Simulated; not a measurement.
**SrO: the effect of functional**

The system is SrO.

```
CELL_PARAMETERS angstrom
3.55329 0.00000 0.00000
-1.77664 3.07724 0.00000
0.00000 0.00000 6.21730
ATOMIC_POSITIONS crystal
Sr 0.66667 0.33333 0.75000
Sr 0.33333 0.66667 0.25000
O 0.00000 0.00000 0.50000
O 0.00000 0.00000 0.00000
```

Measurements of this composition are mostly on another form, of space group No. 225.

Alike in all runs:

| Property | Result |
| --- | --- |
| Program | unnamed code |
| Task | band structure |
| Potentials or basis | all-electron LAPW, scalar-relativistic |
| Basis error allowed | 0.002 eV/atom |
| k mesh | 9 × 9 × 5 |
| Occupations | fermi-dirac, width 0.05 eV |
| Spin | no spin polarisation |

| functional | cutoff | gap on the mesh (eV) | pressure (GPa) |
| --- | --- | --- | --- |
| PBE | 199 eV (chosen from the basis error) | ? | ? |
| LDA | 198 eV (chosen from the basis error) | 2.87 | -5.6 |
| PBEsol | 199 eV (chosen from the basis error) | 2.94 | -2.4 |
| r2SCAN | 199 eV (chosen from the basis error) | 3.56 | -0.4 |

Problem. What does the run with functional PBE give?

Solution. gap on the mesh 3.08 eV; pressure 1.4 GPa.

Wall times with 4 atoms in the input: PBE band structure, 12 s; LDA band structure, 13 s; PBEsol band structure, 13 s; r2SCAN band structure, 14 s. They ran on 2 threads of Intel Xeon Platinum 8488C (Sapphire Rapids). Each time covers all that its run computed. The hosts were shared, and the program was a development build.
